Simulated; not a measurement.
Start of a relaxation, Co put at a top S site (MoS2, R-3m (No. 166), (0 0 1) face):

```yaml
crystal:
  lattice:
    - [6.26692, 0.00000, 0.00000]
    - [-3.13346, 5.42731, 0.00000]
    - [0.00000, 0.00000, 28.16469]
  atoms:
    - { symbol: S, position: [0.50000, 0.50000, 0.30180] }
    - { symbol: S, position: [0.50000, 0.00000, 0.30180] }
    - { symbol: S, position: [0.00000, 0.50000, 0.30180] }
    - { symbol: S, position: [0.00000, 0.00000, 0.30180] }
    - { symbol: Mo, position: [0.33333, 0.16667, 0.35871] }
    - { symbol: Mo, position: [0.33333, 0.66667, 0.35871] }
    - { symbol: Mo, position: [0.83333, 0.16667, 0.35871] }
    - { symbol: Mo, position: [0.83333, 0.66667, 0.35871] }
    - { symbol: S, position: [0.66667, 0.33333, 0.41562] }
    - { symbol: S, position: [0.66667, 0.83333, 0.41562] }
    - { symbol: S, position: [0.16667, 0.33333, 0.41562] }
    - { symbol: S, position: [0.16667, 0.83333, 0.41562] }
    - { symbol: S, position: [0.83333, 0.66667, 0.51211] }
    - { symbol: S, position: [0.83333, 0.16667, 0.51211] }
    - { symbol: S, position: [0.33333, 0.66667, 0.51211] }
    - { symbol: S, position: [0.33333, 0.16667, 0.51211] }
    - { symbol: Mo, position: [0.66667, 0.33333, 0.56918] }
    - { symbol: Mo, position: [0.66667, 0.83333, 0.56918] }
    - { symbol: Mo, position: [0.16667, 0.33333, 0.56918] }
    - { symbol: Mo, position: [0.16667, 0.83333, 0.56918] }
    - { symbol: S, position: [0.00000, 0.50000, 0.62621] }
    - { symbol: S, position: [0.00000, 0.00000, 0.62621] }
    - { symbol: S, position: [0.50000, 0.50000, 0.62621] }
    - { symbol: S, position: [0.50000, 0.00000, 0.62621] }
    - { symbol: Co, position: [0.50000, 0.00000, 0.70858] }
```

All numbers below come from DFT PBE+D3(BJ), scalar-relativistic, plane waves, PAW. Settings: cutoff 420 eV, Γ-centred mesh 6×6×1 on the computed 25-atom cell, Gaussian smearing of 0.10 eV; collinear spin. A dipole correction removes the field between periodic images along c.

Atoms 1, 2, 3, 4, 5, 6, 7, 8, 9, 10, 11, 12 (counted from 1) are held. The cell is fixed. Force threshold 0.03 eV/Å.

Problem. Where does it end?

Solution. The energy falls by 0.735 eV in 9 steps, to:

```yaml
crystal:
  lattice:
    - [6.26692, 0.00000, 0.00000]
    - [-3.13346, 5.42731, 0.00000]
    - [0.00000, 0.00000, 28.16469]
  atoms:
    - { symbol: S, position: [0.50000, 0.50000, 0.30180] }
    - { symbol: S, position: [0.50000, 0.00000, 0.30180] }
    - { symbol: S, position: [0.00000, 0.50000, 0.30180] }
    - { symbol: S, position: [0.00000, 0.00000, 0.30180] }
    - { symbol: Mo, position: [0.33333, 0.16667, 0.35871] }
    - { symbol: Mo, position: [0.33333, 0.66667, 0.35871] }
    - { symbol: Mo, position: [0.83333, 0.16667, 0.35871] }
    - { symbol: Mo, position: [0.83333, 0.66667, 0.35871] }
    - { symbol: S, position: [0.66667, 0.33333, 0.41562] }
    - { symbol: S, position: [0.66667, 0.83333, 0.41562] }
    - { symbol: S, position: [0.16667, 0.33333, 0.41562] }
    - { symbol: S, position: [0.16667, 0.83333, 0.41562] }
    - { symbol: S, position: [0.83333, 0.66667, 0.52138] }
    - { symbol: S, position: [0.83523, 0.16762, 0.51389] }
    - { symbol: S, position: [0.33238, 0.66477, 0.51389] }
    - { symbol: S, position: [0.33238, 0.16762, 0.51389] }
    - { symbol: Mo, position: [0.64892, 0.29785, 0.57195] }
    - { symbol: Mo, position: [0.64892, 0.85108, 0.57195] }
    - { symbol: Mo, position: [0.16667, 0.33333, 0.57337] }
    - { symbol: Mo, position: [0.20215, 0.85108, 0.57195] }
    - { symbol: S, position: [0.99748, 0.50252, 0.62732] }
    - { symbol: S, position: [0.99748, 0.99496, 0.62732] }
    - { symbol: S, position: [0.50504, 0.50252, 0.62732] }
    - { symbol: S, position: [0.50000, 0.00000, 0.63333] }
    - { symbol: Co, position: [0.50000, 0.00000, 0.70547] }
```

The end is the local minimum or symmetric point that this start leads to.

The cell holds one magnetic atom, so it can only be ferromagnetic; an antiferromagnetic order may lie lower. Semilocal functionals without U can misjudge the magnetic state of such a slab.

The reference crystal is a form of MoS2, which isn't its usual structure.

Cost: 1 run of about 56 core-minutes, on Arm Neoverse V1 (shared hosts).